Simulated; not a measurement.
Crystal: LuAs.

```
Lu As
1.0
     0.00000    2.83819    2.83819
     2.83819    0.00000    2.83819
     2.83819    2.83819    0.00000
Lu As
1 1
Direct
  0.50000 0.50000 0.50000
  0.00000 0.00000 0.00000
```

The cell is a database's computed one.

Program: an electronic-structure code. Alike in all runs: potentials or basis built-in PAW; cell as given. Hardware: 2 threads of Arm Neoverse V1, on a shared host.

Order these runs on this cell by their wall time, lowest first.
A. task band structure; level r2SCAN; spin off; k mesh 8 × 8 × 8; cutoff (eV) 500; smearing fermi-dirac 0.05 eV; points for each segment of the path 14
B. task single point; level PBE; spin off; k mesh 8 × 8 × 8; cutoff (eV) 420; smearing gaussian 0.012 eV
C. task band structure; level LDA; spin SOC, no magnetisation; k mesh 6 × 6 × 6; cutoff (eV) 420; smearing fermi-dirac 0.05 eV; points for each segment of the path 14
D. task band structure; level RPBE; spin off; k mesh 8 × 8 × 8; cutoff (eV) 420; smearing fermi-dirac 0.05 eV; points for each segment of the path 14

B (1.2 s), D (3 s), A (7.5 s), C (22 s).
